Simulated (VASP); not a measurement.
A run of VASP 6.6.1:

Contents of run.py:

```python
from ase import Atoms
from ase.calculators.vasp import Vasp
from ase.dft.bandgap import bandgap

atoms = Atoms(
    ['Sb', 'Sb', 'Ge', 'Ge', 'Ti', 'Ti'],
    cell=[[3.7022, 0.0, 0.0], [0.0, 3.7022, 0.0], [0.0, 0.0, 8.2137]],
    scaled_positions=[[0.0, 0.5, 0.38444], [0.5, 0.0, 0.61556], [0.5, 0.5, 0.0], [0.0, 0.0, 0.0], [0.0, 0.5, 0.75125], [0.5, 0.0, 0.24875]],
    pbc=True,
)
calc = Vasp(
    directory='calc',
    xc='rpbe',
    pp='PBE',
    setups='recommended',
    prec='Accurate',
    encut=520,
    ediff=1e-06,
    ismear=0,
    sigma=0.05,
    lreal=False,
    lasph=True,
    nelm=100,
    algo='Fast',
    isif=2,
    lwave=False,
    lcharg=False,
    kpts=[7, 7, 4],
    gamma=True,
    nbands=40,
)
atoms.calc = calc

print('energy (eV):', atoms.get_potential_energy())
print('free energy (eV):', atoms.get_potential_energy(force_consistent=True))
print('forces (eV/A):')
print(atoms.get_forces())
print('stress (eV/A^3, Voigt):', atoms.get_stress())
print('Fermi level (eV):', calc.get_fermi_level())
gap, top, bottom = bandgap(calc)
print('band gap (eV):', gap, 'from (spin, k, band)', top, 'to', bottom)
```

Potentials or basis: VASP PAW PBE potentials, release 64 (Sb, Ge_d, Ti_sv).

Launch:

```console
$ python run.py
```

Hardware: 1 thread of AMD EPYC 7R43 64-Core Processor (Zen 3) (shared host).

Problem. How long does it take, and how much memory?

Solution. Run time: 12 min on 1 thread of AMD EPYC 7R43 64-Core Processor (Zen 3), with other jobs on the host, peak memory 0.25 GiB. Counts: scf iterations 53, k points 30.
